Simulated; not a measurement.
The system is HgTe.

```
CELL_PARAMETERS angstrom
0.00000 3.18000 3.18000
3.18000 0.00000 3.18000
3.18000 3.18000 0.00000
ATOMIC_POSITIONS crystal
Hg 0.00000 0.00000 0.00000
Te 0.50000 0.50000 0.50000
```

Measurements of this composition are mostly on another form, of space group No. 216.

| Property | Result |
| --- | --- |
| Program | unnamed code |
| Task | relaxation of cell and atoms |
| Functional | revPBE |
| Dispersion | D3(BJ) |
| Potentials or basis | built-in PAW |
| Cutoff | 420 eV (not typed: the program's choice for these potentials) |
| k mesh | 7 × 7 × 7 |
| Occupations | fermi-dirac, width 0.05 eV |
| Spin | no spin polarisation |

At the start: volume 32.16 Å³/atom.

Q: Where does the relaxation end?

A: It ends after 5 steps and the volume is 26.99 Å³/atom (-16.1 %); space group Fm-3m (No. 225, to 0.05 Å).

The path:
```csv
step,energy change (eV),largest force (eV/Å),volume (Å³)
1,0.0000,0.0000,64.31
2,-0.2448,0.0000,55.42
3,-0.2503,0.0000,53.25
4,-0.2519,0.0000,53.97
5,-0.2499,0.0000,53.97
```

Final structure:
```cif
data_structure
_symmetry_space_group_name_H-M 'P 1'
_symmetry_Int_Tables_number 1
_cell_length_a 4.2419
_cell_length_b 4.2419
_cell_length_c 4.2419
_cell_angle_alpha 60.000
_cell_angle_beta 60.000
_cell_angle_gamma 60.000
_cell_volume 53.97
loop_
_atom_site_label
_atom_site_type_symbol
_atom_site_fract_x
_atom_site_fract_y
_atom_site_fract_z
_atom_site_occupancy
Hg1 Hg 0.00000 0.00000 0.00000 1
Te1 Te 0.50000 0.50000 0.50000 1
```

Caveat: the volume moved by over 15 %; the plane-wave basis is chosen anew once the cell has moved, so the energies of steps on either side of that aren't comparable; the volume moved by -16 % from the deposited cell, more than functionals usually miss; pairwise dispersion overbinds metals, which lowers pressure and volume; the PAW data sets come from PBE, with cores solved anew for the run's functional, which leaves a small shift of forces and pressure.

Timing: the revPBE+D3(BJ) cell relaxation behind this (2 atoms in its input) took 4.4 s on 2 threads of Arm Neoverse V2, with a peak memory of 0.34 GiB. The command was `dft run input.yaml --threads 2 --pin off --max-ram 5632MiB --backend cpu --events-out ev --progress --plain --runs-dir out`. The host was shared, and the program was a development build.
